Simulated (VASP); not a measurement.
The system is HfS2.

```xyz
3
Lattice="3.6397 0.0000 0.0000 -1.8198 3.1520 0.0000 0.0000 0.0000 6.0556" Properties=species:S:1:pos:R:3 pbc="T T T"
Hf    0.0000    0.0000    0.0000
S     0.0000    2.1014    1.4294
S     1.8198    1.0507    4.6262
```

The cell is a database's computed one.

- Program: VASP 6.6.1
- Task: relaxation of cell and atoms
- Functional: PBE
- Dispersion: TS
- Potentials or basis: VASP PAW PBE potentials, release 64 (Hf_pv, S)
- Cutoff: 600 eV
- k mesh: 8 × 8 × 5
- Occupations: fermi-dirac, width 0.05 eV
- Spin: no spin polarisation

At the start: pressure -0.0 GPa; volume 23.16 Å³/atom.

Question: How do energy, volume and symmetry change on relaxing?

Answer: Over 18 steps the energy falls by 7.7 meV/atom and the volume is 21.69 Å³/atom (-6.3 %); space group P-3m1 (No. 164, to 0.05 Å).

Step by step:
```
step  energy change (eV)  largest force (eV/Å)  pressure (GPa)  volume (Å³)
   1              0.0000                0.1800           -0.05        69.47
   2             -0.0029                0.0886           -0.45        69.40
   3             -0.0036                0.0537           -0.61        69.37
   4             -0.0045                0.0176           -0.91        69.32
   5             -0.0057                0.0142           -0.82        69.12
   6             -0.0087                0.0035           -0.53        68.52
   7             -0.0124                0.0208            0.11        67.33
   8             -0.0130                0.0336            0.42        66.76
   9             -0.0156                0.0122            0.30        66.43
  10             -0.0211                0.0468            0.03        65.44
  11             -0.0173                0.1799           -0.29        63.43
  12             -0.0222                0.0542            0.03        65.02
  13             -0.0224                0.0640           -0.02        64.88
  14             -0.0228                0.0097            0.15        64.90
  15             -0.0228                0.0177            0.24        64.91
  16             -0.0229                0.0154           -0.15        65.20
  17             -0.0230                0.0072           -0.06        65.12
  18             -0.0230                0.0037            0.00        65.08
```

Final structure:
```
Hf S
1.0
     3.62679    0.00000    0.00000
    -1.81340    3.14089    0.00000
     0.00000    0.00000    5.71329
Hf S
1 2
Direct
  0.00000 0.00000 0.00000
  0.33333 0.66667 0.25240
  0.66667 0.33333 0.74760
```

The VASP run behind this (3 atoms in its input) took 3.7 min on one MPI rank of Intel Xeon 6975P-C (Granite Rapids). The command was `mpirun -np 1 vasp_std > vasp.out`. The host was shared with other jobs.
